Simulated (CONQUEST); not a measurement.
InP:

```xyz
4
Lattice="4.1444 0.0000 0.0000 0.0000 4.1444 0.0000 0.0000 0.0000 5.8610" Properties=species:S:1:pos:R:3 pbc="T T T"
In    2.0215    2.1052    2.9286
In    4.0936    0.0331    5.8591
P     0.0657    2.0921    1.4692
P     2.1379    0.0199    4.3997
```

The cell isn't the ideal one: atoms moved at random, drawn with an rms of 0.05 Å.

Base run:

| Quantity | Value |
| --- | --- |
| Program | CONQUEST 1.3 |
| Functional | PBE |
| Potentials or basis | PseudoDojo NC PBE, SZ, grid cutoff 120 Ha |
| k mesh | 7 × 7 × 5 |
| Occupations | fermi-dirac, width 0.05 eV |
| Spin | no spin polarisation |

Its results: band gap on the k mesh 0.79 eV; pressure 8.2 GPa; largest force 1.365 eV/Å.

Task: The run is repeated on the same cell with these changes: potentials or basis from PseudoDojo NC PBE, SZ, grid cutoff 120 Ha to PseudoDojo NC PBE, DZP, grid cutoff 120 Ha. What comes out?

Result: Band gap on the k mesh 0.55 eV; pressure 4.2 GPa; largest force 1.098 eV/Å.

Caveats: spin-orbit coupling is left out, which moves the levels of the heavy elements; an odd mesh through Γ misses points on the zone boundary, where band edges often lie; the basis of atomic orbitals isn't converged, which shifts pressures, moduli and gaps; the atomic basis is small (some runs).

Time and hardware: of two timed runs behind this (PBE single point), the shorter needed 22 s of wall time and the longer 87 s, on one thread of Intel Xeon Platinum 8259CL (Skylake/Cascade Lake). Launch command: `Conquest`. The hosts were shared with other jobs.
